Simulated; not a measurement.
Input for the program (plane-wave DFT, PAW):

```yaml
crystal:
  lattice:
    - [3.22085, -5.7226, 0.0]
    - [3.22085, 5.7226, 0.0]
    - [0.0, 0.0, 6.3886]
  atoms:
    - { symbol: Sn, position: [0.95792, 0.70454, 0.8301] }
    - { symbol: Sn, position: [0.04208, 0.29546, 0.8301] }
    - { symbol: Sn, position: [0.70454, 0.95792, 0.1699] }
    - { symbol: Sn, position: [0.29546, 0.04208, 0.1699] }
    - { symbol: Sn, position: [0.54208, 0.79546, 0.6699] }
    - { symbol: Sn, position: [0.45792, 0.20454, 0.6699] }
    - { symbol: Sn, position: [0.79546, 0.54208, 0.3301] }
    - { symbol: Sn, position: [0.20454, 0.45792, 0.3301] }
    - { symbol: Pd, position: [0.5, 0.5, 0.0] }
    - { symbol: Pd, position: [0.0, 0.0, 0.5] }
basis:
  ecutwfc: 420
kpoints:
  mp_grid: { grid: [6, 6, 6] }
hamiltonian:
  xc: pbe
scf:
  occupations: { method: gaussian, width: 0.1 }
output:
  forces: true
  stress: true
  eigenvalues: true
  write_density: true
  write_potential: true
  elf: true
  volumetric_format: npy
relax:
  adjacent_minimum: "off"
  f_tol: 0.005
  max_steps: 80
  cell: { stress_tol: 0.05 }
```

Run as
```bash
dft run input.yaml --threads 2 --pin off --max-ram 5120MiB --backend cpu --events-out ev --progress --plain --runs-dir out
```

Theory: DFT PBE, scalar-relativistic, plane waves, PAW.

From the run's log, abridged:

```
Pseudopotentials: kind: paw
Pseudopotential: Sn, paw, valence charge 14, recommended cutoff 420 eV (normal)
Pseudopotential: Pd, paw, valence charge 18, recommended cutoff 420 eV (normal)
Functional definition: PBE
Crystal: 10 atoms, lattice volume = 235.505 Å³
Basis set: ecut = 420 eV, 4601 PW (Γ), exchange–correlation on 90×90×90 points (8 copies of the dense FFT grid, shifted against one another)
Bands: 89, of which v1, the nominal top of the filled ones, is band 74 counted from 1 (73 counted from 0)
Symmetry: 8 space group operations
Space group: Ccce (ITA 68), of the structure as read, at distance tolerance 6.2e-5 Å
k-points: 52 of 216
Initial density: superposition of atomic densities (neutral atoms: chi_scale 0, normalization atom), corrected by the library's trained network
Initial wavefunctions: pseudopotential atomic-orbital guess
Functional: x = pbe(κ = 0.804, μ = 0.21951497), c = pbe(β = 0.06672455)
SCF iter   1: F=—  HF=-62141.588776 eV  |F-HF|=—  |Δ(HF+E_count)|=         —  Δρ=2.13e-3  dr2=8.63e-3  ethr=1.77e-3  ⟨swp⟩=6.3  Hψ=18387  notcnv=0  defer=55
SCF iter   2: F=—  HF=-62141.589978 eV  |F-HF|=—  |Δ(HF+E_count)|=   1.20e-3  Δρ=1.27e-3  dr2=3.38e-3  ethr=5.83e-6  ⟨swp⟩=2.7  Hψ=8509  notcnv=0  defer=75
SCF iter   3: F=—  HF=-62141.590298 eV  |F-HF|=—  |Δ(HF+E_count)|=   3.20e-4  Δρ=2.10e-4  dr2=1.47e-4  ethr=2.28e-6  ⟨swp⟩=2.0  Hψ=5504  notcnv=0  defer=75
SCF iter   4: F=—  HF=-62141.590282 eV  |F-HF|=—  |Δ(HF+E_count)|=   1.68e-5  Δρ=7.91e-5  dr2=1.03e-5  ethr=9.90e-8  ⟨swp⟩=3.0  Hψ=8148  notcnv=0  defer=75
SCF iter   5: F=—  HF=-62141.590205 eV  |F-HF|=—  |Δ(HF+E_count)|=   7.61e-5  Δρ=1.99e-5  dr2=1.01e-6  ethr=6.93e-9  ⟨swp⟩=2.0  Hψ=5562  notcnv=0  defer=75
SCF iter   6: F=-62141.590206 eV  HF=-62141.590206 eV  |F-HF|=9.58e-9  |Δ(HF+E_count)|=   1.49e-7  Δρ=5.86e-6  dr2=9.20e-8  ethr=6.76e-11  ⟨swp⟩=13.0  Hψ=35709  notcnv=0
SCF 1 converged in 6 iterations: F = -62141.590206 eV  dr2 = 9.20e-8
relax step   1: F+E_penalty+E_count = -62141.59020557 eV  Δ(F+E_penalty+E_count) = +0.000e0 eV  max|allowed force component| = 4.189e-2 eV/Å  Δτ_max = 0.0000 Å  P = +3.853 GPa  Ω = 235.505 Å³  (6 SCF iters, dr2 threshold 1.00e-7 eV, accepted)
Crystal: 10 atoms, lattice volume = 262.651 Å³
Basis set: ecut = 420 eV, 5127 PW (Γ), exchange–correlation on 90×90×90 points (8 copies of the dense FFT grid, shifted against one another)
Initial density: handed on by an earlier stage of this run
Initial wavefunctions: those handed on with the density
SCF iter   1: F=—  HF=-62141.805937 eV  |F-HF|=—  |Δ(HF+E_count)|=         —  Δρ=1.47e-2  dr2=1.21e0  ethr=8.20e-4  ⟨swp⟩=1.9  Hψ=25553  notcnv=0
SCF iter   2: F=—  HF=-62141.635192 eV  |F-HF|=—  |Δ(HF+E_count)|=   1.71e-1  Δρ=6.60e-3  dr2=7.48e-2  ethr=8.18e-4  ⟨swp⟩=2.1  Hψ=6311  notcnv=0
SCF iter   3: F=—  HF=-62141.623578 eV  |F-HF|=—  |Δ(HF+E_count)|=   1.16e-2  Δρ=2.79e-3  dr2=3.58e-2  ethr=5.06e-5  ⟨swp⟩=2.0  Hψ=8870  notcnv=0
SCF iter   4: F=—  HF=-62141.617936 eV  |F-HF|=—  |Δ(HF+E_count)|=   5.64e-3  Δρ=1.25e-3  dr2=6.57e-3  ethr=2.42e-5  ⟨swp⟩=2.0  Hψ=4696  notcnv=0
SCF iter   5: F=—  HF=-62141.616604 eV  |F-HF|=—  |Δ(HF+E_count)|=   1.33e-3  Δρ=2.37e-4  dr2=3.37e-4  ethr=4.44e-6  ⟨swp⟩=2.0  Hψ=7983  notcnv=0
SCF iter   6: F=—  HF=-62141.616462 eV  |F-HF|=—  |Δ(HF+E_count)|=   1.43e-4  Δρ=4.79e-5  dr2=2.35e-5  ethr=2.28e-7  ⟨swp⟩=2.0  Hψ=5392  notcnv=0
SCF iter   7: F=-62141.616458 eV  HF=-62141.616458 eV  |F-HF|=1.81e-7  |Δ(HF+E_count)|=   3.14e-6  Δρ=1.37e-5  dr2=9.46e-7  ethr=6.76e-10  ⟨swp⟩=14.8  Hψ=38927  notcnv=0
SCF 2 converged in 7 iterations: F = -62141.616458 eV  dr2 = 9.46e-7
relax step   2: F+E_penalty+E_count = -62141.61645827 eV  Δ(F+E_penalty+E_count) = -2.625e-2 eV  max|allowed force component| = 4.467e-2 eV/Å  Δτ_max = 0.0366 Å  P = -2.697 GPa  Ω = 262.651 Å³  energy of the carried Pulay correction = -8.352e-3 eV  (7 SCF iters, dr2 threshold 1.00e-6 eV, accepted)
Crystal: 10 atoms, lattice volume = 250.782 Å³
Basis set: ecut = 420 eV, 4877 PW (Γ), exchange–correlation on 90×90×90 points (8 copies of the dense FFT grid, shifted against one another)
SCF iter   1: F=—  HF=-62141.765905 eV  |F-HF|=—  |Δ(HF+E_count)|=         —  Δρ=6.54e-3  dr2=2.20e-1  ethr=1.46e-4  ⟨swp⟩=1.7  Hψ=21481  notcnv=0
SCF iter   2: F=—  HF=-62141.743403 eV  |F-HF|=—  |Δ(HF+E_count)|=   2.25e-2  Δρ=2.99e-3  dr2=5.82e-2  ethr=1.46e-4  ⟨swp⟩=1.0  Hψ=4629  notcnv=0
SCF iter   3: F=—  HF=-62141.735356 eV  |F-HF|=—  |Δ(HF+E_count)|=   8.05e-3  Δρ=6.80e-4  dr2=4.13e-3  ethr=3.93e-5  ⟨swp⟩=2.0  Hψ=4931  notcnv=0
SCF iter   4: F=—  HF=-62141.734713 eV  |F-HF|=—  |Δ(HF+E_count)|=   6.43e-4  Δρ=1.42e-4  dr2=1.04e-4  ethr=2.79e-6  ⟨swp⟩=2.0  Hψ=5635  notcnv=0
SCF iter   5: F=—  HF=-62141.734655 eV  |F-HF|=—  |Δ(HF+E_count)|=   5.87e-5  Δρ=3.59e-5  dr2=9.15e-6  ethr=7.02e-8  ⟨swp⟩=2.0  Hψ=5987  notcnv=0
SCF iter   6: F=-62141.734653 eV  HF=-62141.734654 eV  |F-HF|=3.83e-7  |Δ(HF+E_count)|=   9.18e-7  Δρ=1.40e-5  dr2=7.70e-7  ethr=6.76e-10  ⟨swp⟩=14.4  Hψ=36640  notcnv=0
SCF 3 converged in 6 iterations: F = -62141.734653 eV  dr2 = 7.70e-7
  Residual-converged pass: ⟨swp⟩=1.0  Hψ=4837  notcnv=0  max |occ|·‖R‖ = 7.1e-9 eV (tolerance 1.0e-8 eV) dr2=7.70e-7  dr2_onsite=2.19e-7  max |Δocc| = 1.7e-10
relax step   3: F+E_penalty+E_count = -62141.73465345 eV  Δ(F+E_penalty+E_count) = -1.182e-1 eV  max|allowed force component| = 9.614e-3 eV/Å  Δτ_max = 0.0156 Å  P = -0.341 GPa  Ω = 250.782 Å³  energy of the carried Pulay correction = -4.814e-3 eV  (6 SCF iters, dr2 threshold 1.00e-6 eV, accepted)
Crystal: 10 atoms, lattice volume = 249.203 Å³
Basis set: ecut = 420 eV, 4845 PW (Γ), exchange–correlation on 90×90×90 points (8 copies of the dense FFT grid, shifted against one another)
SCF iter   1: F=—  HF=-62141.737830 eV  |F-HF|=—  |Δ(HF+E_count)|=         —  Δρ=9.03e-4  dr2=4.27e-3  ethr=2.48e-6  ⟨swp⟩=2.0  Hψ=20506  notcnv=0
SCF iter   2: F=—  HF=-62141.737395 eV  |F-HF|=—  |Δ(HF+E_count)|=   4.35e-4  Δρ=4.10e-4  dr2=1.14e-3  ethr=2.48e-6  ⟨swp⟩=1.1  Hψ=4633  notcnv=0
SCF iter   3: F=—  HF=-62141.737228 eV  |F-HF|=—  |Δ(HF+E_count)|=   1.68e-4  Δρ=1.05e-4  dr2=1.08e-4  ethr=7.70e-7  ⟨swp⟩=1.8  Hψ=4802  notcnv=0
SCF iter   4: F=—  HF=-62141.737094 eV  |F-HF|=—  |Δ(HF+E_count)|=   1.33e-4  Δρ=2.87e-5  dr2=3.68e-6  ethr=7.27e-8  ⟨swp⟩=2.0  Hψ=5453  notcnv=0
SCF iter   5: F=—  HF=-62141.737094 eV  |F-HF|=—  |Δ(HF+E_count)|=   6.08e-7  Δρ=8.37e-6  dr2=4.10e-7  ethr=2.49e-9  ⟨swp⟩=2.0  Hψ=5964  notcnv=0
SCF iter   6: F=-62141.737094 eV  HF=-62141.737094 eV  |F-HF|=2.02e-8  |Δ(HF+E_count)|=   4.02e-8  Δρ=3.01e-6  dr2=4.06e-8  ethr=2.53e-10  ⟨swp⟩=12.3  Hψ=31580  notcnv=0
SCF 4 converged in 6 iterations: F = -62141.737094 eV  dr2 = 4.06e-8
relax step   4: F+E_penalty+E_count = -62141.73709378 eV  Δ(F+E_penalty+E_count) = -2.440e-3 eV  max|allowed force component| = 1.933e-3 eV/Å  Δτ_max = 0.0044 Å  P = -0.020 GPa  Ω = 249.203 Å³  energy of the carried Pulay correction = -4.331e-3 eV  (6 SCF iters, dr2 threshold 3.75e-7 eV, accepted)
Initial wavefunctions: pseudopotential atomic-orbital guess (no wavefunctions were taken with the density)
SCF iter   1: F=—  HF=-62141.740889 eV  |F-HF|=—  |Δ(HF+E_count)|=         —  Δρ=1.49e-4  dr2=2.83e-6  ethr=1.62e-8  ⟨swp⟩=4.0  Hψ=32617  notcnv=0
SCF iter   2: F=—  HF=-62141.741007 eV  |F-HF|=—  |Δ(HF+E_count)|=   1.18e-4  Δρ=7.56e-5  dr2=7.08e-7  ethr=1.91e-9  ⟨swp⟩=2.0  Hψ=7761  notcnv=0
SCF iter   3: F=—  HF=-62141.741086 eV  |F-HF|=—  |Δ(HF+E_count)|=   7.88e-5  Δρ=1.16e-5  dr2=4.31e-8  ethr=4.78e-10  ⟨swp⟩=3.0  Hψ=8640  notcnv=0
SCF iter   4: F=—  HF=-62141.741087 eV  |F-HF|=—  |Δ(HF+E_count)|=   1.54e-6  Δρ=1.05e-6  dr2=1.92e-9  ethr=2.91e-11  ⟨swp⟩=2.0  Hψ=5985  notcnv=0
SCF iter   5: F=—  HF=-62141.741087 eV  |F-HF|=—  |Δ(HF+E_count)|=   8.40e-9  Δρ=1.95e-7  dr2=2.38e-10  ethr=1.29e-12  ⟨swp⟩=2.2  Hψ=6281  notcnv=0
SCF iter   6: F=-62141.741087 eV  HF=-62141.741087 eV  |F-HF|=3.64e-11  |Δ(HF+E_count)|=  3.64e-11  Δρ=9.01e-8  dr2=4.09e-11  ethr=1.00e-12  ⟨swp⟩=7.8  Hψ=21634  notcnv=0
SCF 5 converged in 6 iterations: F = -62141.741087 eV  dr2 = 4.09e-11
SCF converged after 6 iterations
Free energy (F): -62141.741087 eV
Harris-Foulkes:  -62141.741087 eV  (|F-HF|=3.64e-11)
Internal energy: -62141.724188 eV  (E = F + TS)
E sigma→0 (E₀):  -62141.732638 eV
Entropy (-TS):   -0.016899 eV (-1.690 meV/atom)
Fermi energy:    11.765532 eV
--- Per-component energies (eV) ---
  E_band       = -1136.412365
  E_kinetic    = 2519.367091
  E_local      = -12415.720070  (includes V_loc(G=0)·N_el)
  E_nonlocal   = 173.762867
  E_hartree    = 6639.226624
  E_xc         = -3398.952161
  E_vxc        = -1192.952623  (∫ρ·V_xc dr)
  E_paw        = -40589.862884  (= ΣΔE_a)
  E_vpaw       = -3499.324022  (= ΣTr[D̂ρ^β])
  E_aug_tail   = 0.000422  (compensation charges beyond the density's cutoff)
  E_ewald      = -15069.546078
  E_smearing   = -0.016899  (= −TS)
--- Forces (eV/Å), atoms counted from 1 ---
  atom   1  Sn     0.00101206     0.00239723    -0.00098516
  atom   2  Sn    -0.00101206    -0.00239723    -0.00098516
  atom   3  Sn     0.00101206    -0.00239723     0.00098516
  atom   4  Sn    -0.00101206     0.00239723     0.00098516
  atom   5  Sn    -0.00101206    -0.00239723     0.00098516
  atom   6  Sn     0.00101206     0.00239723     0.00098516
  atom   7  Sn    -0.00101206     0.00239723    -0.00098516
  atom   8  Sn     0.00101206    -0.00239723    -0.00098516
  atom   9  Pd     0.00000000     0.00000000     0.00000000
  atom  10  Pd     0.00000000     0.00000000     0.00000000
--- Stress (GPa, compression-positive) ---
       -0.027004       0.000000       0.000000
        0.000000      -0.015697       0.000000
        0.000000       0.000000      -0.042903
  P = ⅓ Tr σ = -0.0285 GPa (-0.285 kbar)
--- Band table (eV; the first three rows and the last of 52) ---
  k-point 0: bands = ["-73.1333", "-73.1333", "-38.9038", "-38.9035", "-38.9028", "-38.9026", "-38.8083", "-38.8082", "-9.7853", "-9.7811", "-9.7647", "-9.7456", "-9.7300", "-9.7287", "-9.7276", "-9.7202", "-9.7172", "-9.7068", "-9.7004", "-9.6973", "-9.6800", "-9.6769", "-9.6757", "-9.6667", "-9.6607", "-9.6606", "-9.6589", "-9.6504", "-9.6403", "-9.6371", "-9.6303", "-9.6302", "-9.6165", "-9.6159", "-9.6086", "-9.5929", "-9.5925", "-9.5918", "-9.5912", "-9.5866", "-9.5858", "-9.5852", "-9.5679", "-9.5629", "-9.5582", "-9.5465", "-9.5356", "-9.5246", "0.9489", "3.9572", "4.5551", "4.6464", "4.7915", "4.9139", "5.6620", "6.3288", "6.6858", "7.2311", "7.2654", "7.7923", "7.8012", "8.3227", "8 ...
  k-point 1: bands = ["-73.1333", "-73.1333", "-38.9037", "-38.9036", "-38.9028", "-38.9026", "-38.8083", "-38.8082", "-9.7851", "-9.7815", "-9.7622", "-9.7456", "-9.7386", "-9.7323", "-9.7243", "-9.7232", "-9.7155", "-9.7108", "-9.7019", "-9.6865", "-9.6862", "-9.6766", "-9.6710", "-9.6654", "-9.6600", "-9.6577", "-9.6532", "-9.6502", "-9.6446", "-9.6381", "-9.6325", "-9.6259", "-9.6162", "-9.6135", "-9.6078", "-9.6054", "-9.5990", "-9.5942", "-9.5937", "-9.5836", "-9.5814", "-9.5756", "-9.5694", "-9.5606", "-9.5590", "-9.5447", "-9.5350", "-9.5268", "1.0505", "3.3274", "4.6977", "4.8663", "4.9807", "5.0486", "5.5657", "6.1581", "6.7841", "7.3107", "7.4911", "7.7153", "7.8325", "8.2150", "8 ...
  k-point 2: bands = ["-73.1333", "-73.1333", "-38.9037", "-38.9036", "-38.9027", "-38.9026", "-38.8083", "-38.8082", "-9.7849", "-9.7826", "-9.7541", "-9.7466", "-9.7464", "-9.7373", "-9.7283", "-9.7251", "-9.7212", "-9.7126", "-9.6989", "-9.6891", "-9.6770", "-9.6724", "-9.6685", "-9.6681", "-9.6546", "-9.6535", "-9.6513", "-9.6469", "-9.6453", "-9.6379", "-9.6374", "-9.6219", "-9.6177", "-9.6166", "-9.6093", "-9.6086", "-9.6058", "-9.5974", "-9.5947", "-9.5771", "-9.5767", "-9.5700", "-9.5693", "-9.5608", "-9.5587", "-9.5469", "-9.5332", "-9.5293", "1.3536", "2.5259", "4.8461", "5.0748", "5.1741", "5.3353", "5.4136", "5.8227", "7.0667", "7.0701", "7.7876", "7.9475", "7.9543", "8.0273", "8 ...
  k-point 51: bands = ["-73.1333", "-73.1333", "-38.9037", "-38.9037", "-38.9027", "-38.9027", "-38.8083", "-38.8083", "-9.7743", "-9.7743", "-9.7530", "-9.7530", "-9.7224", "-9.7224", "-9.7106", "-9.7106", "-9.7049", "-9.7049", "-9.6874", "-9.6874", "-9.6861", "-9.6861", "-9.6719", "-9.6719", "-9.6593", "-9.6593", "-9.6569", "-9.6569", "-9.6381", "-9.6381", "-9.6321", "-9.6321", "-9.6269", "-9.6269", "-9.6046", "-9.6046", "-9.5997", "-9.5997", "-9.5875", "-9.5875", "-9.5826", "-9.5826", "-9.5639", "-9.5639", "-9.5587", "-9.5587", "-9.5463", "-9.5463", "2.7373", "2.7373", "3.1627", "3.1627", "4.5639", "4.5639", "6.0270", "6.0270", "7.4170", "7.4170", "8.0882", "8.0882", "8.2415", "8.2415", " ...
--- Relaxed structure (4 steps of the walk, 4 accepted, 1 SCFs on fresh bases) ---
  F+E_penalty+E_count = -62141.74108719 eV   max|allowed force component| = 2.397e-3 eV/Å   (the final SCF, on the basis selected at the relaxed cell)
  cell:  # Å, volume = 249.2029 Å³
    - [3.27789743, -5.82983195, 0.0]
    - [3.27789743, 5.82983195, 0.0]
    - [0.0, 0.0, 6.52036204]
  atoms:
    - { symbol: Sn, position: [0.95591851, 0.70542494, 0.82948770] }
    - { symbol: Sn, position: [0.04408148, 0.29457505, 0.82948770] }
    - { symbol: Sn, position: [0.70542494, 0.95591851, 0.17051229] }
    - { symbol: Sn, position: [0.29457505, 0.04408148, 0.17051229] }
    - { symbol: Sn, position: [0.54408148, 0.79457505, 0.67051229] }
    - { symbol: Sn, position: [0.45591851, 0.20542494, 0.67051229] }
    - { symbol: Sn, position: [0.79457505, 0.54408148, 0.32948770] }
    - { symbol: Sn, position: [0.20542494, 0.45591851, 0.32948770] }
    - { symbol: Pd, position: [0.5, 0.5, 0.0] }
    - { symbol: Pd, position: [0.0, 0.0, 0.5] }
```

The relaxation met its thresholds.

It took 3.4 min on 2 threads of Arm Neoverse V1 (shared host), peak memory 1.1 GiB.